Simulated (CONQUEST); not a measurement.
SiC (Moissanite 3C):

```xyz
4
Lattice="3.0816 0.0000 0.0000 0.0000 3.0816 0.0000 0.0000 0.0000 4.3580" Properties=species:S:1:pos:R:3 pbc="T T T"
Si    0.0000    0.0000    0.0000
Si    1.5408    1.5408    2.1790
C     0.0000    1.5408    1.0895
C     1.5408    0.0000    3.2685
```

```yaml
Program: CONQUEST 1.3
Task: single point
Functional: PBE
Potentials_or_basis: PseudoDojo NC PBE, SZ, grid cutoff 120 Ha
k_mesh: 9 × 9 × 6
Occupations: fermi-dirac, width 0.05 eV
Spin: no spin polarisation
```

On this cell: pressure 26.7 GPa; largest force zero by symmetry; band gap on the k mesh 3.98 eV.

The same run follows on a disturbed copy (atoms moved at random, drawn with an rms of 0.05 Å):

```
Si C
1.0
     3.08157    0.00000    0.00000
     0.00000    3.08157    0.00000
     0.00000    0.00000    4.35800
Si C
2 2
Direct
  0.49646 0.52373 0.49926
  0.99646 0.02373 0.99926
  0.00593 0.51903 0.26403
  0.50593 0.01903 0.76403
```

What does the disturbed cell give?

The energy moves by +35.2 meV/atom; pressure 27.6 GPa; largest force 1.985 eV/Å; band gap on the k mesh 3.50 eV.

Forces on the atoms (eV/Å):
```
Si   0.943 -0.301  1.716
Si   0.943 -0.301  1.716
C   -0.949  0.294 -1.719
C   -0.949  0.294 -1.719
```

Caveats: the atomic basis is small; an odd mesh through Γ misses points on the zone boundary, where band edges often lie; the basis of atomic orbitals isn't converged, which shifts pressures, moduli and gaps; so large a pressure means that the cell lies far from this level's equilibrium, or that cutoff or potentials fall short (some runs); the run breaks the cell's symmetry a little (some runs).

Cost: of two timed runs behind this (PBE single point), the shorter needed 6.9 s of wall time and the longer 7 s, on one thread of AMD EPYC 9R45 (Zen 5). Launch command: `Conquest`. The hosts were shared, so the times are rough.
